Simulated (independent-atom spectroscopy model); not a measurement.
Photoelectron survey of KBiS₂

Material: KBiS₂, density 4.77 g/cm³ (from a cell in the Crystallography Open Database). Simulated survey. Each area is atoms × Dirac-Hartree-Slater cross section × dipole angular factor (unpolarised light) × TPP-2M mean free path, with flat transmission and tabulated elemental binding energies, so there are no chemical shifts. The TPP-2M gap parameter is set to 0, which shortens the paths if the solid is an insulator. Listed are full shells bound by more than 14 eV, with kinetic energy above 150 eV and area above 1 % of the strongest (a doublet is listed only if both partners pass the cuts on binding and kinetic energy, and then whole if its stronger partner passes 1 %); Auger lines and the 2s levels of N, O and F are left out, and shallow levels are bands in real solids.

Input settings:

```yaml
task: "xps"
elements: ["K", "Bi", "S"]
counts: [1, 1, 2]
density: 4.77   # g/cm^3
photon_energy: 1486.7   # eV
source_analyser_angle: 54.7   # deg
valence_electrons: 18
tpp_gap_parameter: 0.0   # eV
```

Conditions: photon energy 1486.7 eV, 54.7° between source and analyser.

| binding energy (eV) | assignment | relative intensity |
| --- | --- | --- |
| 18.3 | K 3p | 2.8 |
| 23.8 | Bi 5d5/2 | 13.8 |
| 26.9 | Bi 5d3/2 | 9.7 |
| 34.8 | K 3s | 2.2 |
| 92.6 | Bi 5p3/2 | 10.7 |
| 119.0 | Bi 5p1/2 | 4.1 |
| 157.0 | Bi 4f7/2 | 100.0 |
| 159.3 | Bi 5s | 4.1 |
| 162.3 | Bi 4f5/2 | 78.3 |
| 162.5 | S 2p3/2 | 15.9 |
| 163.6 | S 2p1/2 | 8.1 |
| 230.9 | S 2s | 20.1 |
| 294.6 | K 2p3/2 | 17.4 |
| 297.3 | K 2p1/2 | 8.9 |
| 378.6 | K 2s | 14.6 |
| 440.1 | Bi 4d5/2 | 81.5 |
| 464.0 | Bi 4d3/2 | 54.4 |
| 678.8 | Bi 4p3/2 | 32.7 |
| 805.2 | Bi 4p1/2 | 9.3 |
| 939.0 | Bi 4s | 7.5 |

Question: How do the shares of the listed intensity compare with the atomic fractions?

Answer: Bi: 81.8 % of the intensity, 25.0 % of the atoms; K: 9.3 % of the intensity, 25.0 % of the atoms; S: 8.9 % of the intensity, 50.0 % of the atoms. Subshell cross sections and mean free paths differ from peak to peak.
